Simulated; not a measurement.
# VF2: pressure against volume

VF2, P4_2/mnm, a = 4.898 Å, c = 3.308 Å. The structure is a COD entry; whether it is the stable form wasn't checked. The program: PBE+U, PAW, 420 eV, Γ-centred 6×6×8 mesh on 6 atoms, Gaussian smearing 0.02 eV; U_eff V 3.25 eV; collinear spin, largest moment 2.3 μB. Shape and atoms are relaxed at each volume; pressure is positive in compression.

| V (Å³/atom) | P (GPa) |
| --- | --- |
| 11.638 | 15.10 |
| 12.035 | ? |
| 12.432 | 6.30 |
| 12.828 | 2.89 |
| 13.225 | 0.01 |
| 13.622 | -2.43 |
| 14.019 | -4.46 |
| 14.548 | -6.66 |

Question: Take V0 = 13.225 Å³/atom, count pressures from its P0 = 0.01 GPa, fit the third-order Birch–Murnaghan form to the other rows, and predict the missing pressure.

Answer: With the Eulerian strain f = ½[(V0/V)^(2/3) − 1] and y = (P − P0)/[3f(1 + 2f)^(5/2)], the form is the line y = B0 + 1.5 B0 (B0′ − 4) f. Rows (f, y): 0.04448, 91.4; 0.02104, 89.9; 0.01026, 88.9; -0.00976, 87.5; -0.01906, 86.2; -0.03079, 84.6. Means f = 0.002695, y = 88.083; Σ(Δf)² = 0.003889, ΣΔfΔy = 0.3430; the slope is their ratio. y = 87.85 + 88.18 f GPa, so B0 = 87.8 GPa and B0′ = 4 + 2 × (88.18)/(3 × 87.85) = 4.67. At V = 12.035, f = 0.03244, y = 90.71 and P = 10.34 GPa. The run gave 10.33 GPa, so the fit is 0.01 GPa too high, within the rms miss on the fitted rows (0.03 GPa).

The state reached may not be the lowest one. The program reads another magnetic order as possibly lower. Moments started parallel, and an antiferromagnetic order may lie lower.

Cost: 8 runs of about 13 core-minutes in all, on Arm Neoverse V2 (shared hosts).